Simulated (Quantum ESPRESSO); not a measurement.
# TaRu (Cmmm) in Quantum ESPRESSO: further runs, part 2 of 3

Quantum ESPRESSO 7.5. The steps go on from the part before.

## Step 3: Wannier functions, PBEsol

pw.in reads:

```
&CONTROL
  calculation = 'scf'
  prefix = 'pwscf'
  outdir = './tmp'
  pseudo_dir = './pseudo'
  tprnfor = .true.
  tstress = .true.
  disk_io = 'low'
/
&SYSTEM
  ibrav = 0
  celldm(1) = 8
  nat = 2
  ntyp = 2
  ecutwfc = 56
  ecutrho = 448
  nbnd = 22
  occupations = 'smearing'
  smearing = 'fd'
  degauss = 0.00367493
/
&ELECTRONS
  conv_thr = 4d-10
  electron_maxstep = 120
  mixing_beta = 0.5
/
ATOMIC_SPECIES
Ta   180.9479 ta_pbesol_v1.uspp.F.UPF
Ru   101.0700 ru_pbesol_v1.2.uspp.F.UPF
CELL_PARAMETERS alat
  0.3907296945898  -0.5531259074829   0.0000000000000
  0.3907296945898   0.5531259074829   0.0000000000000
  0.0000000000000   0.0000000000000   0.9832299356054
ATOMIC_POSITIONS crystal
Ta     0.5000000000    0.5000000000    0.5000000000
Ru     0.0000000000    0.0000000000    0.0000000000
K_POINTS automatic
8 8 6 0 0 0
```

nscf.in is that of step 2.

pw2wan.in reads:

```
&INPUTPP
  prefix = 'pwscf'
  outdir = './tmp'
  seedname = 'w'
  write_mmn = .true.
  write_amn = .true.
/
```

bands.in is that of step 2.

Changes to w.win since step 2:

```diff
@@ -3,3 +3,3 @@
 guiding_centres = true
-dis_froz_max = 22.48
+dis_froz_max = 23.48
 dis_num_iter = 600
@@ -7,3 +7,3 @@
 dis_conv_tol = 1.0d-9
-num_iter = 1200
+num_iter = 0
 conv_tol = 1.0d-8
```

Potentials or basis: GBRV 1.5 PBEsol.

Run with:

```sh
$ OMP_NUM_THREADS=1 pw.x -in pw.in > pw.out
$ OMP_NUM_THREADS=1 pw.x -in nscf.in > nscf.out
$ wannier90.x -pp w
$ OMP_NUM_THREADS=1 pw2wannier90.x -in pw2wan.in > pw2wan.out
$ wannier90.x w
$ OMP_NUM_THREADS=1 pw.x -in bands.in > bands.out
```

pw.out:

```text
This program is part of the open-source Quantum ESPRESSO suite
     for quantum simulation of materials; please cite
[... 9 lines left out ...]
     --------------------
     sticks:   dense  smooth     PW     G-vecs:    dense   smooth      PW
     Sum         981     487    165                34769    12295    2329

     Using Slab Decomposition

     bravais-lattice index     =            0
     lattice parameter (alat)  =       8.0000  a.u.
     unit-cell volume          =     217.5983 (a.u.)^3
     number of atoms/cell      =            2
     number of atomic types    =            2
     number of electrons       =        29.00
     number of Kohn-Sham states=           22
     kinetic-energy cutoff     =      56.0000  Ry
     charge density cutoff     =     448.0000  Ry
     scf convergence threshold =      4.0E-10
     mixing beta               =       0.5000
     number of iterations used =            8  plain     mixing
     Exchange-correlation= SLA  PW   PSX  PSC
                           (   1   4  10   8   0   0   0)

     celldm(1)=   8.000000  celldm(2)=   0.000000  celldm(3)=   0.000000
     celldm(4)=   0.000000  celldm(5)=   0.000000  celldm(6)=   0.000000

     crystal axes: (cart. coord. in units of alat)
               a(1) = (   0.390730  -0.553126   0.000000 )
               a(2) = (   0.390730   0.553126   0.000000 )
               a(3) = (   0.000000   0.000000   0.983230 )

     reciprocal axes: (cart. coord. in units 2 pi/alat)
               b(1) = (  1.279657 -0.903953  0.000000 )
               b(2) = (  1.279657  0.903953 -0.000000 )
               b(3) = ( -0.000000  0.000000  1.017056 )

     PseudoPot. # 1 for Ta read from file:
     ta_pbesol_v1.uspp.F.UPF
     Pseudo is Ultrasoft + core correction, Zval = 13.0
     Generated by new atomic code, or converted to UPF format
     Using radial grid of  921 points,  7 beta functions with:
                l(1) =   0
                l(2) =   0
                l(3) =   1
                l(4) =   1
                l(5) =   2
                l(6) =   2
                l(7) =   3
     Q(r) pseudized with  6 coefficients,  rinner =    1.300   1.300   1.300
                                                       1.300   1.300   1.300
                                                       1.300

     PseudoPot. # 2 for Ru read from file:
     ru_pbesol_v1.2.uspp.F.UPF
     Pseudo is Ultrasoft + core correction, Zval = 16.0
     Generated by new atomic code, or converted to UPF format
     Using radial grid of  967 points,  6 beta functions with:
                l(1) =   0
                l(2) =   0
                l(3) =   1
                l(4) =   1
                l(5) =   2
                l(6) =   2
     Q(r) pseudized with  8 coefficients,  rinner =    1.300   1.300   1.300
                                                       1.300   1.300

     atomic species   valence    mass     pseudopotential
     Ta               13.00   180.94790     Ta( 1.00)
     Ru               16.00   101.07000     Ru( 1.00)

      8 Sym. Ops., with inversion, found

   Cartesian axes

     site n.     atom                  positions (alat units)
         1        Ta     tau(   1) = (   0.3907297   0.0000000   0.4916150  )
         2        Ru     tau(   2) = (   0.0000000   0.0000000   0.0000000  )

     number of k points=    84  Fermi-Dirac smearing, width (Ry)=  0.0037
                       cart. coord. in units 2pi/alat
        k(    1) = (   0.0000000   0.0000000   0.0000000), wk =   0.0052083
        k(    2) = (   0.0000000   0.0000000   0.1695093), wk =   0.0104167
        k(    3) = (   0.0000000   0.0000000   0.3390187), wk =   0.0104167
        k(    4) = (   0.0000000   0.0000000  -0.5085280), wk =   0.0052083
        k(    5) = (   0.1599571   0.1129942   0.0000000), wk =   0.0208333
        k(    6) = (   0.1599571   0.1129942   0.1695093), wk =   0.0416667
[... 76 lines left out ...]
        k(   83) = (  -1.2796570   0.0000000   0.3390187), wk =   0.0104167
        k(   84) = (  -1.2796570   0.0000000  -0.5085280), wk =   0.0052083

     Dense  grid:    34769 G-vectors     FFT dimensions: (  40,  40,  54)

     Smooth grid:    12295 G-vectors     FFT dimensions: (  25,  25,  40)

     Initial potential from superposition of free atoms

     starting charge      27.9990, renormalised to      29.0000

     negative rho (up, down):  1.700E-01 0.000E+00
     Starting wfcs are   26 randomized atomic wfcs

     Self-consistent Calculation

     iteration #  1     ecut=    56.00 Ry     beta= 0.50
     Davidson diagonalization with overlap
     ethr =  1.00E-02,  avg # of iterations =  3.2

     negative rho (up, down):  1.699E-01 0.000E+00
[... 85 lines left out ...]
     iteration # 11     ecut=    56.00 Ry     beta= 0.50
     Davidson diagonalization with overlap
     ethr =  3.53E-12,  avg # of iterations =  2.5

     negative rho (up, down):  1.715E-01 0.000E+00

     End of self-consistent calculation

          k = 0.0000 0.0000 0.0000 (  1567 PWs)   bands (ev):

   -52.1346 -47.4292 -22.2493 -22.0512 -21.8779 -13.9729 -13.5421 -13.3968
    12.2573  15.0330  16.8396  17.8209  18.8784  20.1522  20.1818  21.4703
    22.9350  24.0236  24.1996  26.5066  31.5932  33.0823
[... 273 lines left out ...]
   -52.1260 -47.4172 -22.2182 -22.0706 -21.9331 -14.0095 -13.6167 -13.5470
    14.0872  15.8162  17.7026  18.4433  18.5895  18.9173  19.9074  20.2277
    21.7166  22.8022  23.6087  24.4531  34.0056  36.4642

          k = 0.0000-0.2260-0.5085 (  1546 PWs)   bands (ev):

   -52.1256 -47.4179 -22.2114 -22.0694 -21.9331 -14.0284 -13.6215 -13.5466
    14.8534  15.6661  17.8616  18.4162  19.0474  19.1816  19.2017  20.1401
    21.1019  22.5891  22.7497  24.2631  35.5925  35.7369

          k = 0.6398 0.0000 0.0000 (  1553 PWs)   bands (ev):
[... 109 lines left out ...]
   -52.1078 -47.3828 -22.1961 -22.1255 -22.0646 -13.9491 -13.8987 -13.7606
    15.4183  16.5420  17.1226  18.1104  18.1200  18.9355  19.9924  21.5777
    22.0837  23.1786  23.2571  25.2821  34.7029  34.8862

          k = 0.0000-0.4520-0.5085 (  1538 PWs)   bands (ev):

   -52.1075 -47.3834 -22.1908 -22.1242 -22.0646 -13.9646 -13.8988 -13.7658
    15.9832  16.5562  17.6113  18.1946  18.7774  18.8985  18.9205  21.3964
    22.0450  22.0958  23.1023  24.9367  34.5477  35.5764

          k = 0.9597-0.0000 0.0000 (  1532 PWs)   bands (ev):
[... 13 lines left out ...]
   -52.0876 -47.3446 -22.2199 -22.1905 -22.1756 -14.2269 -13.9885 -13.8677
    16.3834  16.4917  16.7825  17.7792  17.9106  19.2093  21.5509  21.7654
    23.8600  23.8771  27.8605  29.0553  29.7644  30.2618

          k = 0.9597-0.0000-0.5085 (  1554 PWs)   bands (ev):

   -52.0875 -47.3448 -22.2209 -22.1899 -22.1777 -14.2285 -13.9829 -13.8705
    16.9346  17.1275  17.2034  17.2996  17.6706  18.1192  21.4249  21.8410
    23.7159  23.9047  28.4244  28.7268  30.2860  30.8348

          k =-0.1600-0.7910 0.0000 (  1533 PWs)   bands (ev):
[... 37 lines left out ...]
   -52.0897 -47.3483 -22.1937 -22.1799 -22.1734 -14.2355 -13.9006 -13.8892
    16.1261  16.3201  16.4539  17.7493  18.0961  20.1606  20.4869  22.4689
    22.7042  24.4438  24.9962  26.2385  31.5544  33.4689

          k = 0.0000-0.6780-0.5085 (  1542 PWs)   bands (ev):

   -52.0894 -47.3488 -22.1932 -22.1785 -22.1694 -14.2368 -13.9061 -13.9028
    16.6590  16.6728  17.2279  17.3414  18.5201  19.2615  20.1510  21.6368
    22.1559  24.6814  24.9281  25.8787  32.0584  33.8846

          k =-1.2797 0.0000 0.0000 (  1502 PWs)   bands (ev):

   -52.0829 -47.3326 -22.2487 -22.2068 -22.1747 -14.3638 -13.9402 -13.8259
    14.9802  15.1278  15.3979  16.3886  20.9940  21.5789  22.3726  23.5597
    24.5092  25.7477  27.0400  28.0078  29.1822  30.0555

          k =-1.2797 0.0000 0.1695 (  1530 PWs)   bands (ev):

   -52.0827 -47.3331 -22.2480 -22.2053 -22.1711 -14.3662 -13.9460 -13.8389
    15.3110  15.3719  15.5979  16.7114  20.0087  21.5909  21.7146  24.0380
    24.1014  24.6609  27.0111  29.1898  29.1921  29.6053

          k =-1.2797 0.0000 0.3390 (  1534 PWs)   bands (ev):

   -52.0821 -47.3339 -22.2464 -22.2023 -22.1638 -14.3708 -13.9574 -13.8648
    15.9760  16.1639  16.1792  17.6028  18.5471  20.2954  21.6150  21.9085
    22.9088  26.3458  26.9531  28.2843  29.0827  30.8147

          k =-1.2797 0.0000-0.5085 (  1544 PWs)   bands (ev):

   -52.0819 -47.3344 -22.2456 -22.2008 -22.1602 -14.3732 -13.9632 -13.8777
    16.3768  16.8251  16.8642  17.5441  18.4173  19.3876  20.6332  21.6273
    22.2136  26.9240  27.2849  28.0081  28.8397  30.7847

     the Fermi energy is    20.4812 ev

!    total energy              =    -336.01590605 Ry
     estimated scf accuracy    <          3.9E-10 Ry
     smearing contrib. (-TS)   =      -0.00145143 Ry
     internal energy E=F+TS    =    -336.01445462 Ry

     The total energy is F=E-TS. E is the sum of the following terms:
     one-electron contribution =     -60.01534258 Ry
     hartree contribution      =      47.16693453 Ry
     xc contribution           =     -67.76019707 Ry
     ewald contribution        =    -255.40584950 Ry

     convergence has been achieved in  11 iterations

     negative rho (up, down):  1.715E-01 0.000E+00

     Forces acting on atoms (cartesian axes, Ry/au):

     atom    1 type  1   force =     0.00000000    0.00000000    0.00000000
     atom    2 type  2   force =     0.00000000    0.00000000    0.00000000

     Total force =     0.000000     Total SCF correction =     0.000000

     Computing stress (Cartesian axis) and pressure

     negative rho (up, down):  1.715E-01 0.000E+00
          total   stress  (Ry/bohr**3)                   (kbar)     P=      -89.80
  -0.00056152  -0.00000000   0.00000000          -82.60       -0.00        0.00
  -0.00000000  -0.00064917   0.00000000           -0.00      -95.50        0.00
   0.00000000   0.00000000  -0.00062068            0.00        0.00      -91.31

=------------------------------------------------------------------------------=
   JOB DONE.
=------------------------------------------------------------------------------=
```

Wall time 4.5 min (1 thread of Arm Neoverse V2, shared host); peak memory 0.29 GiB.

Results:

```
Free energy                   : -4571.7293 eV
Pressure                      : -9.0 GPa
Band gap on the k mesh        : none (metal or under the smearing width)
Total Wannier spread          : 31.13 Å² over 18 functions
RMS miss of the Wannier bands : 0.015 eV
```

Stress tensor (GPa, compression positive):
```
-8.26  0.00  0.00
 0.00 -9.55  0.00
 0.00  0.00 -9.13
```

Levels at the corners of the path, in eV from the Fermi level:
```
point  band 11  band 12  band 13  band 14  band 15  band 16  band 17  band 18
    Γ    -3.64    -2.66    -1.60    -0.33    -0.30     0.99     2.45     3.54
    X    -4.37    -3.71    -1.54     1.26     1.56     2.45     2.97     3.23
    S    -3.06    -2.63    -1.87    -1.52    -0.74     0.01     2.85     3.44
    R    -3.41    -3.05    -0.29     0.59     0.87     1.22     2.33     3.67
    A    -3.27    -3.18    -2.81    -2.36     0.94     1.36     3.24     3.42
    Z    -3.01    -1.88    -1.32    -1.02    -0.72    -0.49     0.06     2.36
    Γ    -3.64    -2.66    -1.60    -0.33    -0.30     0.99     2.45     3.54
    Y    -5.08    -4.09     0.51     1.10     1.89     3.08     4.03     5.27
   X1    -4.37    -3.71    -1.54     1.26     1.56     2.45     2.97     3.23
   A1    -3.27    -3.18    -2.81    -2.36     0.94     1.36     3.24     3.42
    T    -3.62    -2.94    -2.06    -1.09     0.15     1.15     1.73     6.44
    Y    -5.08    -4.09     0.51     1.10     1.89     3.08     4.03     5.27
    Z    -3.01    -1.88    -1.32    -1.02    -0.72    -0.49     0.06     2.36
    T    -3.62    -2.94    -2.06    -1.09     0.15     1.15     1.73     6.44
```

Wannier functions:
| function | nearest atom | distance (Å) | spread (Å²) | on-site energy from the reference level (eV) |
| --- | --- | --- | --- | --- |
| 1 | 1 Ta | 0.00 | 2.57 | 6.75 |
| 2 | 1 Ta | 0.00 | 3.06 | 14.21 |
| 3 | 1 Ta | 0.00 | 2.94 | 13.49 |
| 4 | 1 Ta | 0.00 | 2.87 | 13.01 |
| 5 | 1 Ta | 0.00 | 1.09 | 2.27 |
| 6 | 1 Ta | 0.00 | 1.04 | 2.64 |
| 7 | 1 Ta | 0.00 | 1.32 | 1.76 |
| 8 | 1 Ta | 0.00 | 1.28 | 1.89 |
| 9 | 1 Ta | 0.00 | 1.07 | 2.26 |
| 10 | 2 Ru | 0.00 | 2.28 | 6.95 |
| 11 | 2 Ru | 0.00 | 2.58 | 13.22 |
| 12 | 2 Ru | 0.00 | 2.47 | 12.32 |
| 13 | 2 Ru | 0.00 | 2.53 | 11.87 |
| 14 | 2 Ru | 0.00 | 0.80 | -1.15 |
| 15 | 2 Ru | 0.00 | 0.76 | -0.99 |
| 16 | 2 Ru | 0.00 | 0.83 | -1.21 |
| 17 | 2 Ru | 0.00 | 0.83 | -1.10 |
| 18 | 2 Ru | 0.00 | 0.80 | -1.06 |

Parts of the spread (Å²): invariant 18.32, diagonal 0.000, off-diagonal 12.81, total 31.13. Against the direct bands the interpolation misses by 15 meV (root mean square) and 125 meV at most, for states up to 1 eV over the reference level.

Caveat: spin-orbit coupling is left out, which moves the levels of the heavy elements.

(Continued in part 3 of 3.)
